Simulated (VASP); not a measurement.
Crystal: CsPbF3.

```
Cs Pb F
1.0
     4.77480    0.00000    0.00000
     0.00000    4.77480    0.00000
     0.00000    0.00000    4.77480
Cs Pb F
1 1 3
Cartesian
  2.3874 2.3874 2.3874
  0.0000 0.0000 0.0000
  2.3874 0.0000 0.0000
  0.0000 2.3874 0.0000
  0.0000 0.0000 2.3874
```

* Program: VASP 6.6.1
* Task: relaxation of cell and atoms
* Functional: PBE
* Potentials or basis: VASP PAW PBE potentials, release 64 (Cs_sv, Pb_d, F)
* Cutoff: 600 eV
* k mesh: 6 × 6 × 6
* Occupations: gaussian, width 0.02 eV
* Spin: no spin polarisation

At the start: pressure 3.7 GPa; volume 21.77 Å³/atom.

Problem. Where does the relaxation end?

Solution. Over 3 steps the energy falls by 19.0 meV/atom and the volume is 23.56 Å³/atom (+8.2 %); space group Pm-3m (No. 221, to 0.05 Å).

Step by step:
```
step  energy change (eV)  largest force (eV/Å)  pressure (GPa)  volume (Å³)
   1              0.0000                0.0000            3.69       108.86
   2             -0.0942                0.0000            0.27       116.94
   3             -0.0949                0.0000           -0.01       117.79
```

Final structure:
```
Cs Pb F
1.0
     4.90196    0.00000    0.00000
     0.00000    4.90196    0.00000
     0.00000    0.00000    4.90196
Cs Pb F
1 1 3
Direct
  0.50000 0.50000 0.50000
  0.00000 0.00000 0.00000
  0.50000 0.00000 0.00000
  0.00000 0.50000 0.00000
  0.00000 0.00000 0.50000
```

The PBE cell relaxation behind this (5 atoms in its input) needed 1.7 min of wall time on one MPI rank of Intel Xeon 6975P-C (Granite Rapids). Command: `mpirun -np 1 vasp_std > vasp.out`. The host was shared with other jobs.
